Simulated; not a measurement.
**Th: energy and pressure over a range of volumes**

Aim: scale the cell of Th up and down at fixed shape and fractional positions, and get the equilibrium volume and bulk modulus with LAPW, PAW and all-electron datasets made for the crystal.

Program: an electronic-structure code. Level of theory: DFT r²SCAN, scalar-relativistic. These are calculated values, not measurements.

## (1) The starting structure

The structure is cubic, space group Im-3m (No. 229). Conventional cell: a = 4.037 Å, b = 4.037 Å, c = 4.037 Å, α = 90.00°, β = 90.00°, γ = 90.00°. Th (site symmetry m-3m) has 8 Th at 3.50 Å as nearest neighbours.

Structure file:

```cif
data_structure
_symmetry_space_group_name_H-M 'Im-3m'
_symmetry_Int_Tables_number 229
_cell_length_a 4.0372
_cell_length_b 4.0372
_cell_length_c 4.0372
_cell_angle_alpha 90.000
_cell_angle_beta 90.000
_cell_angle_gamma 90.000
_cell_volume 65.80
loop_
_atom_site_label
_atom_site_type_symbol
_atom_site_symmetry_multiplicity
_atom_site_Wyckoff_symbol
_atom_site_fract_x
_atom_site_fract_y
_atom_site_fract_z
_atom_site_occupancy
Th1 Th 2 a 0.00000 0.00000 0.00000 1
```

The file gives the conventional cell by its symmetry; the runs use the cell typed in the input.

The cell is one relaxed in the Materials Project, used as it stands.

## (2) Volume × 1.02, LAPW

Input file input.yaml:

```yaml
crystal:
  lattice:
    - [-2.0319834214, 2.0319834214, 2.0319834214]
    - [2.0319834214, -2.0319834214, 2.0319834214]
    - [2.0319834214, 2.0319834214, -2.0319834214]
  atoms:
    - { symbol: Th, position: [0.0, 0.0, 0.0] }
kpoints:
  mp_grid: { grid: [13, 13, 13] }
scf:
  occupations: { method: fermi_dirac, width: 0.05 }
hamiltonian:
  xc: r2scan
  pseudopotentials: { kind: all_electron, lapw: { basis_error: 0.0005 } }
output:
  forces: true
  stress: true
  eigenvalues: true
```

What it wrote, shortened:

```text
LAPW: plane waves up to 6.180 Å⁻¹, error target 5.0e-4 eV per atom; small_component_spin mean_spin; Th in spheres of 1.760 Å, 28 of its electrons in bands, Dirac shells []
[...]
Pseudopotentials: kind: all_electron
Pseudopotential: Th, LAPW, valence charge 28, Koelling and Harmon's equation, gaussian nucleus
Functional definition: r2SCAN
[...]
Crystal: 1 atoms, lattice volume = 33.560 Å³
Basis set: ecut = 145.49142385319738 eV, 135 PW (Γ), exchange–correlation at level 3
Bands: 18, of which v1, the nominal top of the filled ones, is band 14 counted from 1 (13 counted from 0)
Symmetry: 48 space group operations
Space group: Im-3m (ITA 229), of the structure as read, at distance tolerance 3.2e-5 Å
k-points: 84 of 2197
[...]
SCF iter   1: F=—  HF=-719389.964702 eV  |F-HF|=—  |Δ(HF+E_count)|=         —  Δρ=5.93e-3  dr2=1.28e-2  dr2_τ=2.58e0  ethr=4.56e-5  ⟨swp⟩=3.4  Hψ=10624  notcnv=0
[...]
the basis was enlarged: its passes take 2.6 MiB over the memory plan, 1 of 1 planned eigensolver slots
[...]
SCF iter   8: F=-719390.008925 eV  HF=-719390.008925 eV  |F-HF|=3.24e-8  |Δ(HF+E_count)|=   3.09e-7  Δρ=9.49e-6  dr2=2.80e-8  dr2_τ=4.77e-9  ethr=1.89e-9  ⟨swp⟩=2.9  Hψ=5030  notcnv=0
[...]
SCF converged after 8 iterations
Free energy (F): -719390.008925 eV
[...]
E sigma→0 (E₀):  -719390.002527 eV
Entropy (-TS):   -0.012795 eV (-12.795 meV/atom)
Fermi energy:    20.149185 eV
[...]
--- Forces (eV/Å), atoms counted from 1 ---
  atom   1  Th    -0.00000000     0.00000000     0.00000000
[...]
--- Stress (GPa, compression-positive) ---
       -1.949623      -0.000000       0.000000
       -0.000000      -1.949623       0.000000
        0.000000       0.000000      -1.949623
  P = ⅓ Tr σ = -1.9496 GPa (-19.496 kbar)
--- Band table (eV; the first three rows and the last of 84) ---
  k-point 0: bands = ["-167.0877", "-167.0877", "-167.0877", "-65.6521", "-65.6521", "-65.6521", "-65.6496", "-65.6496", "-20.5310", "3.0340", "3.0340", "3.0340", "15.2543", "21.4316", "21.4316", "21.4316", "21.6163", "21.6163"]
[...]
```

Wall time 13 s (1 thread, shared host).

In short: pressure -1.95 GPa; no gap.

## (3) Volume × 1.02, PAW

Edit input.yaml of step 2 so:

```diff
@@ -13,3 +13,3 @@
   xc: r2scan
-  pseudopotentials: { kind: all_electron, lapw: { basis_error: 0.0005 } }
+  pseudopotentials: { kind: paw }
 output:
@@ -18 +18,2 @@
   eigenvalues: true
+  efg: { contact_densities: true }
```

What it wrote, shortened:

```text
Th: output.efg is read without spin–orbit coupling, which moves field gradients at and beside such atoms by some per cent and up to a factor of two; PAW files take it under magnetization.noncollinear and magnetization.spin_orbit
[...]
Pseudopotentials: kind: paw
Pseudopotential: Th, paw, valence charge 12, recommended cutoff 500 eV (meta_gga)
[... 1 set-up line as earlier in the session ...]
[...]
Crystal: 1 atoms, lattice volume = 33.560 Å³
Basis set: ecut = 500 eV, 887 PW (Γ), exchange–correlation on 108×108×108 points (64 copies of the dense FFT grid, shifted against one another)
Bands: 10, of which v1, the nominal top of the filled ones, is band 6 counted from 1 (5 counted from 0)
[... 2 set-up lines as earlier in the session ...]
k-points: 84 of 2197
[...]
SCF converged after 7 iterations
Free energy (F): -13244.396348 eV
[...]
E sigma→0 (E₀):  -13244.389934 eV
Entropy (-TS):   -0.012830 eV (-12.830 meV/atom)
Fermi energy:    14.987877 eV
[...]
--- Forces (eV/Å), atoms counted from 1 ---
  atom   1  Th     0.00000000     0.00000000     0.00000000
[...]
--- Stress (GPa, compression-positive) ---
       -2.009248       0.000000      -0.000000
        0.000000      -2.009248      -0.000000
        0.000000       0.000000      -2.009248
  P = ⅓ Tr σ = -2.0092 GPa (-20.092 kbar)
--- PAW observables at the nuclei: V_zz in 10²¹ V/m², potentials from the cell's mean, atoms counted from 1 ---
  atom   1  Th V_zz =    +0.000000   η = 0.0000   by run symmetry: forbidden
            electrostatic potential = -20420.520885 V   contact ρ = 31062223.573842 e/Å³
--- Band table (eV; the first three rows and the last of 84) ---
  k-point 0: bands = ["-25.7039", "-2.1364", "-2.1364", "-2.1364", "10.0959", "16.2608", "16.2608", "16.2608", "16.4580", "16.4580"]
[...]
```

Wall time 7.9 s (1 thread, shared host).

This run gives: pressure -2.01 GPa; no gap.

## (4) Volume × 1.04, LAPW

Input file input.yaml:

```yaml
crystal:
  lattice:
    - [-2.0451784887, 2.0451784887, 2.0451784887]
    - [2.0451784887, -2.0451784887, 2.0451784887]
    - [2.0451784887, 2.0451784887, -2.0451784887]
  atoms:
    - { symbol: Th, position: [0.0, 0.0, 0.0] }
kpoints:
  mp_grid: { grid: [13, 13, 13] }
scf:
  occupations: { method: fermi_dirac, width: 0.05 }
hamiltonian:
  xc: r2scan
  pseudopotentials: { kind: all_electron, lapw: { basis_error: 0.0005 } }
output:
  forces: true
  stress: true
  eigenvalues: true
```

What it wrote, shortened:

```text
LAPW: plane waves up to 6.137 Å⁻¹, error target 5.0e-4 eV per atom; small_component_spin mean_spin; Th in spheres of 1.771 Å, 28 of its electrons in bands, Dirac shells []
[...]
[... 3 set-up lines as earlier in the session ...]
[...]
Crystal: 1 atoms, lattice volume = 34.218 Å³
Basis set: ecut = 143.4989033589026 eV, 135 PW (Γ), exchange–correlation at level 3
Bands: 18, of which v1, the nominal top of the filled ones, is band 14 counted from 1 (13 counted from 0)
[... 2 set-up lines as earlier in the session ...]
k-points: 84 of 2197
[...]
SCF iter   1: F=—  HF=-719389.954775 eV  |F-HF|=—  |Δ(HF+E_count)|=         —  Δρ=6.04e-3  dr2=1.39e-2  dr2_τ=2.53e0  ethr=4.93e-5  ⟨swp⟩=3.4  Hψ=10608  notcnv=0
[...]
SCF iter   8: F=-719389.998937 eV  HF=-719389.998937 eV  |F-HF|=3.56e-8  |Δ(HF+E_count)|=   3.21e-7  Δρ=9.75e-6  dr2=3.02e-8  dr2_τ=7.58e-9  ethr=2.00e-9  ⟨swp⟩=2.8  Hψ=5008  notcnv=0
[...]
SCF converged after 8 iterations
Free energy (F): -719389.998937 eV
[...]
E sigma→0 (E₀):  -719389.992309 eV
Entropy (-TS):   -0.013256 eV (-13.256 meV/atom)
Fermi energy:    19.733073 eV
[...]
--- Forces (eV/Å), atoms counted from 1 ---
  atom   1  Th    -0.00000000     0.00000000     0.00000000
[...]
--- Stress (GPa, compression-positive) ---
       -2.899580      -0.000000      -0.000000
       -0.000000      -2.899580      -0.000000
       -0.000000      -0.000000      -2.899580
  P = ⅓ Tr σ = -2.8996 GPa (-28.996 kbar)
--- Band table (eV; the first three rows and the last of 84) ---
  k-point 0: bands = ["-167.5761", "-167.5761", "-167.5761", "-66.1381", "-66.1381", "-66.1381", "-66.1359", "-66.1359", "-20.9848", "2.5313", "2.5313", "2.5313", "14.8402", "21.0186", "21.0186", "21.0186", "21.1813", "21.1813"]
[...]
```

Wall time 11 s (1 thread, shared host).

Read from it: pressure -2.90 GPa; no gap.

## (5) Volume × 1.04, PAW

Edit input.yaml of step 4 so:

```diff
@@ -13,3 +13,3 @@
   xc: r2scan
-  pseudopotentials: { kind: all_electron, lapw: { basis_error: 0.0005 } }
+  pseudopotentials: { kind: paw }
 output:
@@ -18 +18,2 @@
   eigenvalues: true
+  efg: { contact_densities: true }
```

What it wrote, shortened:

```text
Th: output.efg is read without spin–orbit coupling, which moves field gradients at and beside such atoms by some per cent and up to a factor of two; PAW files take it under magnetization.noncollinear and magnetization.spin_orbit
[...]
[... 3 set-up lines as earlier in the session ...]
[...]
Crystal: 1 atoms, lattice volume = 34.218 Å³
Basis set: ecut = 500 eV, 887 PW (Γ), exchange–correlation on 108×108×108 points (64 copies of the dense FFT grid, shifted against one another)
Bands: 10, of which v1, the nominal top of the filled ones, is band 6 counted from 1 (5 counted from 0)
[... 2 set-up lines as earlier in the session ...]
k-points: 84 of 2197
[...]
SCF converged after 7 iterations
Free energy (F): -13244.386123 eV
[...]
E sigma→0 (E₀):  -13244.379475 eV
Entropy (-TS):   -0.013297 eV (-13.297 meV/atom)
Fermi energy:    14.670642 eV
[...]
--- Forces (eV/Å), atoms counted from 1 ---
  atom   1  Th     0.00000000     0.00000000    -0.00000000
[...]
--- Stress (GPa, compression-positive) ---
       -2.955029      -0.000000      -0.000000
       -0.000000      -2.955029      -0.000000
       -0.000000      -0.000000      -2.955029
  P = ⅓ Tr σ = -2.9550 GPa (-29.550 kbar)
--- PAW observables at the nuclei: V_zz in 10²¹ V/m², potentials from the cell's mean, atoms counted from 1 ---
  atom   1  Th V_zz =    -0.000000   η = 0.0000   by run symmetry: forbidden
            electrostatic potential = -20420.023578 V   contact ρ = 31062221.717185 e/Å³
--- Band table (eV; the first three rows and the last of 84) ---
  k-point 0: bands = ["-26.0591", "-2.5403", "-2.5403", "-2.5403", "9.7807", "15.9462", "15.9462", "15.9462", "16.1220", "16.1220"]
[...]
```

It took 8.7 s on 1 thread, shared host.

Result: pressure -2.96 GPa; no gap.

## (6) Volume × 1.04, crystal datasets

Edit input.yaml of step 5 so:

```diff
@@ -13,3 +13,3 @@
   xc: r2scan
-  pseudopotentials: { kind: paw }
+  pseudopotentials: { kind: all_electron, datasets: crystal }
 output:
```

What it wrote, shortened:

```text
[...]
band count auto-derived: 23 (N_el = 22.0; filled up to band 11; 15 by the electrons, moments and atoms)
Th: output.efg is read without spin–orbit coupling, which moves field gradients at and beside such atoms by some per cent and up to a factor of two; PAW files take it under magnetization.noncollinear and magnetization.spin_orbit
[...]
[... 1 set-up line as earlier in the session ...]
Pseudopotential: Th, paw, valence charge 22, recommended cutoff 320 eV (normal), Koelling and Harmon's equation, gaussian nucleus
[... 1 set-up line as earlier in the session ...]
[...]
Crystal: 1 atoms, lattice volume = 34.218 Å³
Basis set: ecut = 320 eV, 429 PW (Γ), exchange–correlation on 90×90×90 points (27 copies of the dense FFT grid, shifted against one another)
Bands: 23, of which v1, the nominal top of the filled ones, is band 11 counted from 1 (10 counted from 0)
[... 1 set-up line as earlier in the session ...]
[...]
Fermi energy:    19.733051 eV
[...]
  The terms above E_closure are by the made datasets' own strengths, without shells solved beside the bands.
--- Forces (eV/Å), atoms counted from 1 ---
  atom   1  Th     0.00000000    -0.00000000    -0.00000000
[...]
--- Stress (GPa, compression-positive) ---
       -2.896182      -0.000000      -0.000000
        0.000000      -2.896182       0.000000
        0.000000       0.000000      -2.896182
  P = ⅓ Tr σ = -2.8962 GPa (-28.962 kbar)
--- PAW observables at the nuclei: V_zz in 10²¹ V/m², potentials from the cell's mean, atoms counted from 1 ---
  atom   1  Th V_zz =    +0.000000   η = 0.0000   by run symmetry: forbidden
            electrostatic potential = -20419.781596 V   contact ρ = 30976482.174071 e/Å³
--- Band table (eV; the first three rows and the last of 84) ---
  k-point 0: bands = ["-66.1382", "-66.1382", "-66.1382", "-66.1359", "-66.1359", "-20.9847", "2.5314", "2.5314", "2.5314", "14.8402", "21.0184", "21.0184", "21.0184", "21.1811", "21.1811", "21.1811", "23.0693", "23.0693", "23.0693", "23.6154"]
[...]
```

Run time: 34 s. Hardware: 1 thread, shared host.

In short: pressure -2.90 GPa; no gap.

## (7) The equation of state

The rows at scale 1 come from earlier runs of the unscaled cell with the same settings.

```
          method  volume (Å³/atom)  F above the lowest (meV/atom)  pressure (GPa)
            LAPW            32.902                            0.0           -0.91
            LAPW            33.560                            5.9           -1.95
            LAPW            34.218                           15.9           -2.90
             PAW            32.902                            0.0           -0.97
             PAW            33.560                            6.2           -2.01
             PAW            34.218                           16.4           -2.96
crystal datasets            32.902                              –           -0.91
crystal datasets            34.218                              –           -2.90
```

## (8) Outcome

| quantity | value |
| --- | --- |
| pressure at 32.90 Å³/atom (LAPW) | -0.91 GPa |
| pressure at 34.22 Å³/atom (LAPW) | -2.90 GPa |

In words: Over this range the mean stiffness −dP/dlnV is 51 GPa by LAPW; the pressure keeps one sign, so equilibrium lies outside the range. No thermal or zero-point expansion is included. Spin-orbit coupling is left out, though the cell holds Th; in elements this heavy it can shift bands and gaps by tenths of an eV.
